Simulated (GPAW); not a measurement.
The system is CoPd3.

```
CELL_PARAMETERS angstrom
3.85037 0.00000 0.00000
0.00000 3.85037 0.00000
0.00000 0.00000 3.85037
ATOMIC_POSITIONS crystal
Pd 0.50000 0.50000 0.00000
Pd 0.50000 0.00000 0.50000
Pd 0.00000 0.50000 0.50000
Co 0.00000 0.00000 0.00000
```

The cell comes from a database or a generator and needn't be the stable form of this composition.

Base run:

```yaml
Program: GPAW 26.7.0
Functional: PBEsol
Potentials_or_basis: PAW data sets generated in the run's folder for this functional
Cutoff: 600 eV
Basis: pw
k_mesh: 6 × 6 × 6
Occupations: fermi-dirac, width 0.05 eV
Spin: collinear spin, ferromagnetic start
Starting_moments: "[0.0, 0.0, 0.0, 2.0] μB"
Hubbard_terms: Co d U = 4 eV
```

Its results: pressure -0.3 GPa; net moment 3.00 μB per cell; site moments Pd +0.17; Co +2.47 μB.

Question: The run is repeated on the same cell with these changes: hubbard terms from Co d U = 4 eV to Co d U = 2 eV. What comes out?

Answer: Pressure -3.6 GPa; net moment 2.74 μB per cell; site moments Pd +0.18; Co +2.23 μB.

Caveats: the U is typed as a test and isn't derived for this compound.

Of two timed runs behind this (PBEsol+U band structure; inputs of 4 atoms), the shorter took 6.8 min of wall time and the longer 7.1 min, on one thread of Arm Neoverse V2. The hosts were shared, so the times are rough.
